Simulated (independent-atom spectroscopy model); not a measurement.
Simulated without chemical shifts from Dirac-Slater cross sections, dipole angular factors and TPP-2M paths; analyser transmission is flat. The TPP-2M gap parameter is set to 0, which shortens the paths if the solid is an insulator. At this photon energy non-dipole terms are ignored and TPP-2M is extrapolated. Listed are full shells bound by more than 14 eV, with kinetic energy above 150 eV and area above 1 % of the strongest (a doublet is listed only if both partners pass the cuts on binding and kinetic energy, and then whole if its stronger partner passes 1 %); Auger lines and the 2s levels of N, O and F are left out, and shallow levels are bands in real solids. Conditions: photon energy 9251.7 eV, 54.7° between source and analyser; density 5.865 g/cm³.

**Question.** Every element of the compound shows at least one peak. Which elements are present, and in what ratio?

```tsv
binding energy (eV)	relative intensity
24.1	2.3
30.8	1.4
49.3	1.9
160.0	13.4
308.2	17.5
343.5	10.5
432.4	11.0
1303.0	11.6
1351.0	35.4
1392.0	26.5
1741.0	70.4
1923.0	40.7
2128.0	37.0
8071.0	100.0
8918.0	24.0
```

In this model the signal per atom, relative to the largest, is 1.00 for the peak at 8071.0, 0.116 for the peak at 1303.0.

**Answer.** HoMg. Assignments: 24.1 Ho 5p3/2, 30.8 Ho 5p1/2, 49.3 Ho 5s, 160.0 Ho 4d, 308.2 Ho 4p3/2, 343.5 Ho 4p1/2, 432.4 Ho 4s, 1303.0 Mg 1s, 1351.0 Ho 3d5/2, 1392.0 Ho 3d3/2, 1741.0 Ho 3p3/2, 1923.0 Ho 3p1/2, 2128.0 Ho 3s, 8071.0 Ho 2p3/2, 8918.0 Ho 2p1/2. Intensity over signal per atom gives Ho 100.0/1.00 ≈ 100, Mg 11.6/0.116 ≈ 100, in the ratio 1 : 1.
